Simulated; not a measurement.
Li2CO3 (C2/c) from a database of computed structures, relaxed with r2SCAN. Space group C2/c (No. 15), monoclinic; a = 8.310 Å, b = 4.971 Å, c = 6.127 Å, β = 114.1° in the conventional setting, 9.63 Å³ an atom. Li is surrounded by 4 O at 1.89–2.00 Å; C is surrounded by 3 O at 1.27–1.29 Å; O is surrounded by 1 C at 1.27 Å and 2 Li at 1.89 Å; O is surrounded by 1 C at 1.29 Å and 3 Li at 1.94–2.00 Å.

The questions ask for values computed with a PAW code on this geometry. The values are computed, spin-unpolarised, and not measurements.

Given (6×6×6 mesh): r2SCAN gives an indirect gap of 5.84 eV, from k = (1/3, -0.344, 0.010) to k = (-0.135, -0.135, 0.094); the least direct gap is 5.97 eV at Γ–M₂ (0.33 of the way from Γ).

Task: What does HSE06 give for the gap (4×4×4 mesh)?

Result: The HSE06 gap is indirect, 7.20 eV (k = (1/3, -0.344, 0.010) to k = (-0.135, -0.135, 0.094)), below the direct gap of 7.34 eV at Γ–M₂ (0.33 of the way from Γ). The gap differs by +1.36 eV from r2SCAN's.

Task: How does the gap change from r2SCAN to PBE0 (4×4×4)?

Result: With PBE0 the valence top lies at k = (1/3, -0.344, 0.010) and the conduction bottom at k = (-0.135, -0.135, 0.094), 7.99 eV higher; the smallest vertical gap, at Γ–M₂ (0.33 of the way from Γ), is 8.13 eV. The gap differs by +2.15 eV from r2SCAN's.

Task: How strongly does the crystal screen a field with clamped ions (r2SCAN)?

Result: The electronic dielectric tensor ε∞ is a tensor with principal values 2.05, 2.48, 2.48. Born charges, averaged over directions: Li +1.06, C +2.07, O -1.41 to -1.37 e. The program notes that the ground state's band table doesn't vouch for all the bands that the response reads.

Task: What do these levels agree on?

Result: Among these functionals the gap stays indirect.

Where an edge lies off the special points, it is a point of the mesh or the k point where a search put PBE's edge or least direct gap, reused for the other functionals, whose own edges may lie a little apart.

Coordinates of k points refer to the reciprocal vectors of the primitive cell of the runs.

The meshes of the hybrids are coarse, so their gaps aren't converged to the digits shown.

PBE's own run along the path (5.17 eV) came before the search for the edges and missed one, so it isn't listed.

Cost: 7 timed runs behind this (inputs of 12 atoms) needed 8.9 to 57 s of wall time each (median 24 s), on one NVIDIA H100 GPU, with 2 threads of AMD EPYC 7R13 (Zen 3). Of these: r2SCAN single point, 8.9 s; PBE band structure, 10 s; r2SCAN relaxation, 16 s; PBE relaxation, 24 s; HSE06 single point, 54 s; PBE0 single point, 57 s. Each time covers all that its run computed. The hosts were shared with other jobs. The program was a development build.
